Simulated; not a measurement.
TaNbCu₆S₈ (P-4m2) by several functionals

All numbers come from an electronic-structure code. The values are computed, non-magnetic, and not measurements.

A 16-atom cell of TaNbCu₆S₈ (P-4m2) from a materials database, relaxed with r2SCAN. Space group P-4m2 (No. 115), tetragonal; conventional cell a = 7.763 Å, c = 5.489 Å, 20.67 Å³ an atom. Ta is surrounded by 4 S at 2.31 Å; Nb is surrounded by 4 S at 2.31 Å and 6 Cu at 2.74 Å; Cu is surrounded by 4 S at 2.35–2.36 Å and 1 Nb at 2.74 Å; Cu is surrounded by 4 S at 2.36 Å and 2 Nb at 2.74 Å; Cu is surrounded by 4 S at 2.35 Å; S is surrounded by 1 Ta at 2.31 Å and 3 Cu at 2.35–2.36 Å; S is surrounded by 1 Nb at 2.31 Å and 3 Cu at 2.35–2.36 Å.

Relaxed lattice by functional, symmetry kept:

| functional | k mesh | a (Å) | c (Å) | volume (Å³/atom) |
| --- | --- | --- | --- | --- |
| PBE | 4×4×4 | 7.845 | 5.547 | 21.33 |
| r2SCAN | 4×4×4 | 7.763 | 5.489 | 20.67 |

Gaps on the r2SCAN cell, each the least over its mesh and the special points:

| level | k mesh | gap (eV) | kind | edges | least direct gap (eV) |
| --- | --- | --- | --- | --- | --- |
| PBE | 4×4×6 | 1.72 | indirect | Z → M | 1.77 |
| PBE+SOC | 4×4×6 | 1.68 | indirect | Z → M | 1.73 |
| r2SCAN | 4×4×6 | 1.87 | indirect | Z → M | 1.93 |
| HSE06 | 2×2×4 | 2.69 | indirect | Z → M | 2.74 |
| PBE0 | 2×2×4 | 3.41 | indirect | Z → M | 3.47 |

PBE: smearing of 0.02 eV; the others have fixed occupations.
Wave cutoffs: 420 eV, 500 eV (r2SCAN).

The HSE06 gap is indirect, 2.69 eV (Z to M), below the direct gap of 2.74 eV at Z. Spin-orbit coupling changes the PBE gap by -0.04 eV, to 1.68 eV.

r2SCAN covers 16 % of the step from PBE to HSE06. For gaps to 0.1 eV, spin-orbit coupling (up to 0.04 eV here) can be left out. Among these functionals the gap stays indirect.

r2SCAN (ground state on 4×4×4): The electronic dielectric tensor ε∞ is 5.97 in all directions. Born charges, averaged over directions: Ta +2.24, Nb +2.17, Cu +0.24 to +0.27, S -0.76 to -0.73 e. The program notes that the ground state's band table doesn't vouch for all the bands that the response reads.

Only the levels marked +SOC include spin-orbit coupling.

The meshes of the hybrids are coarse, so their gaps aren't converged to the digits shown.

Timing: 8 timed runs behind this (inputs of 16 atoms) took 23 s to 6 min of wall time each (median 65 s), on one NVIDIA H100 GPU, with 2 threads of AMD EPYC 7R13 (Zen 3). Of these: PBE relaxation, 23 s; PBE band structure, 25 s; r2SCAN single point, 27 s; r2SCAN relaxation, 50 s; HSE06 single point, 3.2 min; PBE0 single point, 3.7 min. Each time covers all that its run computed. The hosts were shared with other jobs. The program was a development build.
